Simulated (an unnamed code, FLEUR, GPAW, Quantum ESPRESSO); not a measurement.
## Cost and result for the band gap of SrC2

The structure is tetragonal, space group I4/mmm (No. 139). Conventional cell: a = 4.114 Å, b = 4.114 Å, c = 6.766 Å, α = 90.00°, β = 90.00°, γ = 90.00°. Sr (site symmetry 4/mmm) is surrounded by 10 C at 2.79 to 2.97 Å. C (site symmetry 4mm) is surrounded by 1 C at 1.19 Å.

```tsv
rung	level	program and potentials	cutoff (eV)	k mesh	spin	core time	chip	band gap (eV)	notes
GGA	PBEsol	unnamed code, all-electron LAPW, scalar-relativistic	-	7 × 7 × 7	off	78 s	Arm Neoverse V1	1.81	from the band path
LDA	LDA	Quantum ESPRESSO, GBRV 1.5 LDA	612	9 × 9 × 9	off	-	Intel Xeon Platinum 8259CL Skylake/Cascade Lake	1.78	from the band path
LDA	LDA	GPAW, the program's PAW data sets (release 1.2.1) made for this functional	800	7 × 7 × 7	off	-	Arm Neoverse V2	1.78	from the band path
GGA	PBEsol	GPAW, PAW data sets generated for this functional	800	7 × 7 × 7	off	-	Arm Neoverse V2	1.82	from the band path
GGA	PBEsol	unnamed code, all-electron LAPW, inner shells corrected to Dirac's equation	-	9 × 9 × 9	off	1.7 min	Arm Neoverse V2	1.81	from the band path
GGA	PBEsol	unnamed code, all-electron LAPW, scalar-relativistic	-	9 × 9 × 9	off	2.1 min	Arm Neoverse V1	1.81	from the band path
LDA	LDA	unnamed code, all-electron LAPW, scalar-relativistic	-	9 × 9 × 9	off	2.1 min	Arm Neoverse V1	1.77	from the band path
meta-GGA	r2SCAN	GPAW, GPAW PAW data sets (gpaw-data 1.2.1)	800	7 × 7 × 7	off	-	Arm Neoverse V1	2.27	potentials made for PBE; from the band path
GGA	PBEsol	unnamed code, all-electron LAPW, relativistic spinors	-	7 × 7 × 7	SOC, no magnetisation	8.3 min	Arm Neoverse V1	1.81	from the band path
GGA	PBEsol	FLEUR, all-electron, FLAPW	-	9 × 9 × 9	off	-	Arm Neoverse V1	1.81	from the band path
```

Times are single runs on shared hosts and different chips, so they are rough; meshes, cutoffs and the tasks' sizes weigh on the time. Task: band structure. Gaps are the least found on the k mesh or the band path, and a mesh can miss the band edges. The cell comes from a database and isn't always the measured one. Meshes differ between rows, which moves values too. All levels ran on this one cell, unrelaxed unless noted. Meshes are those of the run's cell of 3 atoms unless a note names another. Runs on faulty files, with rough fits or with known faults for this quantity aren't shown. PBE isn't shown for this crystal.

By rung: LDA 1.77 to 1.78; GGA 1.81 to 1.82; GGA with SOC 1.81; meta-GGA 2.27 (eV).

The version of Quantum ESPRESSO was 7.5.
